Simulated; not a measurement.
# How far is PAW off for GdRh?

```xyz
2
Lattice="3.4350 0.0000 0.0000 0.0000 3.4350 0.0000 0.0000 0.0000 3.4350" Properties=species:S:1:pos:R:3 pbc="T T T"
Gd    0.0000    0.0000    0.0000
Rh    1.7175    1.7175    1.7175
```

Atom numbers follow the list: Gd1, Rh2.

The cell is COD entry 1523669, as deposited and not checked against the literature; nothing was relaxed.

Semilocal functionals without a Hubbard term describe localised f shells poorly; where the shell is localised, the real material differs.

The magnetic state is the one reached from the start moments; no search over orders was made, so it needn't be the ground state.

No spin–orbit coupling, which matters for the heavy atoms here.

Levels of theory: DFT, PBE, PAW with the program's default frozen-core files, scalar-relativistic; DFT, PBE, all-electron PAW with datasets made for the crystal, scalar-relativistic; DFT, PBE, all-electron LAPW, scalar-relativistic.

For PAW: a Γ-centred 10×10×10 k mesh, Fermi–Dirac smearing of 0.05 eV, cutoff 420 eV, spin-polarised from start moments Gd1 7 μB. The crystal-made all-electron datasets (AE datasets) take a cutoff of 280 eV at this cell. LAPW targets a basis error of 1 meV/atom. The runs share mesh, smearing and spin set-up. Plane-wave (PAW) pressures include the program's estimate of the Pulay term.

Stress and pressure are positive in compression.

```tsv
method	moment of the cell (μB)	site moments (μB)	symmetry operations kept	pressure (GPa)
PAW	7.00	Gd1 6.96, Rh2 -0.10	48	2.66
AE datasets	7.00	Gd1 6.96, Rh2 -0.11	48	2.66
LAPW	7.00	Gd1 7.02, Rh2 -0.10	48	2.66
```

(1) Can the differences be read as the error of the PAW files?

Answers

(1) Yes, as far as these numbers show: moments and symmetry agree, so the runs reached one state, and PAW's pressure is off by 0.00 GPa.

Timing: 3 timed runs behind this (inputs of 2 atoms) took 28 s to 1.9 min of wall time each, on one thread of Arm Neoverse V1. Launch command: `dft run input.yaml --threads 1 --pin off --max-ram 3072MiB --backend cpu --events-out ev --progress --plain --runs-dir out`. The hosts were shared, and the program was a development build.
